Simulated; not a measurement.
## Gradients around a point defect in SiO2 with Sn replacing Si

Defect: Sn replacing Si, neutral cell, 54 atoms; a supercell of SiO2 (quartz type, P3_121) built from a COD entry, with the ions relaxed around the defect (PBE).

Space group C2 (No. 5); a = 8.2705, b = 14.3250, c = 10.6092 Å.

```
site  Wyckoff  site symmetry       x       y       z
  Sn       2a              2  0.5000  0.3537  0.0000
 Si2       2b              2  0.5000  0.3478  0.5000
 Si3       2a              2  0.5000  0.0156  0.0000
 Si4       2b              2  0.5000  0.0184  0.5000
 Si5       2a              2  0.5000  0.6827  0.0000
 Si6       2b              2  0.5000  0.6798  0.5000
 Si7       4c              1  0.2263  0.0731  0.6609
 Si8       4c              1  0.2286  0.0754  0.1637
 Si9       4c              1  0.7287  0.2416  0.6686
Si10       4c              1  0.7341  0.2389  0.1734
Si11       4c              1  0.7265  0.9092  0.6679
Si12       4c              1  0.7107  0.9118  0.1744
 O19       4c              1  0.1694  0.9342  0.9425
 O20       4c              1  0.1424  0.9141  0.4456
 O21       4c              1  0.6464  0.0826  0.9541
 O22       4c              1  0.6446  0.0860  0.4528
 O23       4c              1  0.6464  0.7483  0.9486
 O24       4c              1  0.6430  0.7461  0.4474
 O25       4c              1  0.2184  0.9644  0.7015
 O26       4c              1  0.2017  0.9688  0.2131
 O27       4c              1  0.7012  0.1359  0.7188
 O28       4c              1  0.7157  0.1315  0.2170
 O29       4c              1  0.6921  0.8027  0.7131
 O30       4c              1  0.7002  0.8024  0.2132
 O31       4c              1  0.5601  0.2817  0.6148
 O32       4c              1  0.5533  0.2723  0.1385
 O33       4c              1  0.5582  0.9522  0.6158
 O34       4c              1  0.5380  0.9501  0.1230
 O35       4c              1  0.5528  0.6112  0.6148
 O36       4c              1  0.5568  0.6165  0.1162
```

One atom of each set is listed; the run and its k-mesh use a cell of 54 atoms with edges of 8.27, 8.27, 10.61 Å.

All values are calculated (DFT, PBE, plane waves and PAW (field gradients read without the response of the frozen cores, which leaves them typically 4 to 6 % off), scalar-relativistic, 420 eV cutoff, Γ-centred 3×3×2 k-points, Fermi–Dirac smearing 0.01 eV), not measured.

C_Q = eQV_zz/h, which is 24.18 MHz for Q = 1 b and V_zz = 10²¹ V/m²; η = (V_xx − V_yy)/V_zz.

Moments used: Q(17O) = -25.58 mb. A dash for C_Q marks nuclei without such a moment.

(1) What gradients do the nuclei at and around the defect feel?

## Answers

(1) The run is not spin-polarised.

```tsv
site	atoms alike	distance (Å)	V_zz (10²¹ V/m²)	η	C_Q (MHz)
Sn	1	0.00	3.05	0.61	–
O19	2	1.91	9.44	0.70	-5.84
O32	2	1.93	9.25	0.75	-5.72
Si10	2	3.14	0.72	0.89	–
Si12	2	3.14	-1.23	0.37	–
O26	2	3.26	9.08	0.47	-5.62
O23	2	3.34	9.00	0.40	-5.57
O30	2	3.44	9.09	0.25	-5.62
O25	2	3.98	8.48	0.45	-5.24
O36	2	3.99	9.09	0.32	-5.62
O29	2	4.04	9.02	0.37	-5.58
Si8	2	4.08	0.52	0.61	–
O22	2	6.26	8.46	0.41	-5.23
Si4	1	7.13	-0.48	0.21	–
```

The nearest sites are listed, then the nearest (where missing) and the farthest of each element: 14 of 30 sites, with |V_zz| up to 9.39 on the others.

In the pure host the sites of O and Si aren't cubic and carry a gradient already, which isn't given here, so their values aren't the defect's effect alone.

The impurity has 4 O at 1.91–1.93 Å.

The defect repeats with the cell of 54 atoms, so it feels its images. O22 and Si4 lie about as near to a second image as to the first, so V_zz and η there (zeros too) aren't those beside a lone defect. The relaxation keeps the site symmetry 2 of the start, so the impurity can move only along its axis; a start off the site could end lower. Without spin–orbit coupling (the program notes it for Sn) the gradients can shift by some per cent, and by up to a factor of two, as the program warns. The cell keeps the host's lattice, and with the defect in it the PBE pressure is 8 GPa. Where η is near 1 the sign of V_zz means little.

The relaxation (8 steps) took 1.9 min of wall time (6.9 min of CPU time) and 3.2 GiB at its peak, on 4 threads of Intel Xeon 6975P-C (Granite Rapids) (x86_64; 16 cores open to the job, memory cap 8.0 GiB, no GPU), a shared host with a load of 0.4 a core.
